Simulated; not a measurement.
Set up this calculation, as the native input.

* Task: relaxation of cell and atoms
* Functional: revPBE
* Potentials or basis: built-in PAW
* Cutoff: 420 eV (not typed: the program's choice for these potentials)
* k mesh: 9 × 9 × 9
* Occupations: fermi-dirac, width 0.05 eV
* Spin: no spin polarisation

The system is CuPd (Skaergaardite).

```
Pd Cu
1.0
     2.98800    0.00000    0.00000
     0.00000    2.98800    0.00000
     0.00000    0.00000    2.98800
Pd Cu
1 1
Direct
  0.50000 0.50000 0.50000
  0.00000 0.00000 0.00000
```

These files were run (other wordings do the same):

input.yaml

```yaml
crystal:
  lattice:
    - [2.988, 0.0, 0.0]
    - [0.0, 2.988, 0.0]
    - [0.0, 0.0, 2.988]
  atoms:
    - { symbol: Pd, position: [0.5, 0.5, 0.5] }
    - { symbol: Cu, position: [0.0, 0.0, 0.0] }
hamiltonian:
  xc: revpbe
  pseudopotentials: { kind: paw }
kpoints:
  mp_grid: { grid: [9, 9, 9] }
scf:
  occupations: { method: fermi_dirac, width: 0.05 }
output:
  forces: true
  stress: true
  eigenvalues: true
relax:
  f_tol: 0.01
  max_steps: 40
  cell: { stress_tol: 0.05 }
```

Potentials or basis: built-in PAW.

Command:

```console
$ dft run input.yaml --threads 2 --pin off --max-ram 5632MiB --backend cpu --events-out ev --progress --plain --runs-dir out
```

Results of the run:

The relaxed volume is 14.02 Å³/atom. The relaxed cell is a = 3.038 Å, b = 3.038 Å, c = 3.038 Å, α = 90.00°, β = 90.00°, γ = 90.00° and the space group after relaxing (to 0.05 Å) is Pm-3m (No. 221). The energy gained by relaxing is 15.8 meV/atom. The ionic steps are 7 and the pressure after relaxing is 0.0 GPa. The band gap on the k mesh is none (metal or under the smearing width).

Caveat: the plane-wave basis is chosen anew once the cell has moved, so the energies of steps on either side of that aren't comparable; the PAW data sets come from PBE, with cores solved anew for the run's functional, which leaves a small shift of forces and pressure.

Wall time 6 s on 2 threads of Intel(R) Xeon(R) Platinum 8259CL CPU @ 2.50GHz (Skylake/Cascade Lake), on a shared host, peak memory 0.39 GiB.
